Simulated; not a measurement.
BiF₃: what symmetry allows forces and stress to be

```xyz
4
Lattice="-0.0579 2.9160 2.9160 2.8582 0.0000 2.8582 2.8582 2.8582 0.0000" Properties=species:S:1:pos:R:3 pbc="T T T"
Bi    0.0000    0.0000    0.0000
F     2.8292    2.8871    2.8871
F     1.4977    1.3604    1.3604
F     4.1607    4.4138    4.4138
```

These are results of an electronic-structure code, DFT PBE, scalar-relativistic, plane waves, PAW, not measurements.

Settings: cutoff 420 eV, Γ-centred mesh 8×8×8 on the computed 4-atom cell, Gaussian smearing of 0.02 eV; no spin polarisation.

This distorted cell has space group R-3m, with 12 operations.

**Question.** Without a calculation: in which directions can each atom feel a force?

**Answer.** A force must be left unchanged by every operation that keeps its atom in place, so it lies in the space that those operations leave fixed. Atoms that the group maps onto each other feel forces of one size.
| atom | site symmetry | operations at the site | equivalent to atom | allowed force (Cartesian) |
| --- | --- | --- | --- | --- |
| Bi1 | -3m | 12 | 1 | none |
| F2 | -3m | 12 | 2 | none |
| F3 | 3m | 6 | 3 | along (-0.58, 0.58, 0.58) |
| F4 | 3m | 6 | 3 | along (-0.58, 0.58, 0.58) |

That leaves 1 independent force component of 12. A relaxation in this cell that keeps the symmetry moves the atoms in these directions alone.

**Question.** And the stress tensor?

**Answer.** It must be invariant under the point group, which leaves 2 independent components: xx = yy, xx = zz, yy = zz, xz = xy. Further linear relations between components hold in this frame.

**Question.** Do the computed values obey this?

**Answer.** Yes. Forces (eV/Å):
```
Bi1  0.000  0.000  0.000
F2   0.000  0.000  0.000
F3  -0.466  0.466  0.466
F4   0.466 -0.466 -0.466
```

Stress (GPa, compression positive, xx yy zz yz xz xy): 2.68 2.68 2.68 0.98 -0.98 -0.98. The program imposes the same operations on density, forces and stress, so this confirms the analysis and is no independent test of the calculation.

Spin–orbit coupling is left out, which can shift energies with elements as heavy as these.

The PBE single point behind this (4 atoms in its input) took 6.5 s of wall time on one thread (processor not recorded). The command was `dft run input.yaml --threads 1 --pin off --max-ram 1331MiB --backend cpu --events-out ev --progress --plain --runs-dir out`. The program was a development build.
